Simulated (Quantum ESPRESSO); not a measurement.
## CsH under changes of volume

One of the cells (32.401 Å³/atom); the others are scaled copies at fixed shape and fractional positions:

```xyz
2
Lattice="0.0000 3.1880 3.1880 3.1880 0.0000 3.1880 3.1880 3.1880 0.0000" Properties=species:S:1:pos:R:3 pbc="T T T"
Cs    0.0000    0.0000    0.0000
H     3.1880    3.1880    3.1880
```

- Program: Quantum ESPRESSO 7.5
- Functional: PBEsol
- Potentials or basis: GBRV 1.5 PBEsol
- Cutoff: 612 eV
- Density cutoff: 4898 eV
- k mesh: 7 × 7 × 7
- Occupations: fermi-dirac, width 0.05 eV
- Spin: no spin polarisation

```csv
volume (Å³/atom),energy over the lowest point (meV/atom),pressure (GPa),gap on the mesh (eV)
30.457,0.00,0.0,2.34
31.105,0.38,-0.2,2.37
31.753,1.55,-0.4,2.39
32.401,?,?,?
33.049,5.96,-0.7,2.43
33.697,9.06,-0.8,2.45
34.345,12.70,-1.0,2.46
```

**Question.** What does the run at 32.401 Å³/atom give?

**Answer.** Energy over the lowest point 3.43 meV/atom; pressure -0.6 GPa; gap on the mesh 2.41 eV.

Worked out: A Birch-Murnaghan fit of order 3 (a polynomial in V^(-2/3)) to the other rows has its minimum at 30.49 Å³/atom with B0 = V·E''(V) = 10.1 GPa and B' = 3.8. It gives 3.43 meV/atom at 32.401 Å³/atom, against the run's 3.43, and -dE/dV = -0.5 GPa, against -0.6. A straight line through the other rows of the gap, of slope 1 eV per unit of ln V (its deformation potential), gives 2.41 eV, against the run's 2.41.

Energies are extrapolated to zero smearing.

Caveats: spin-orbit coupling is left out, which moves the levels of the heavy elements; an odd mesh through Γ misses points on the zone boundary, where band edges often lie.

Cost: 7 timed runs behind this (PBEsol single point; inputs of 2 atoms) took 11 to 14 s of wall time each (median 12 s), on 2 MPI ranks of Arm Neoverse N1. Launch command: `OMP_NUM_THREADS=1 mpirun -n 2 pw.x -nk 2 -in pw.in > pw.out`. The hosts were shared with other jobs.
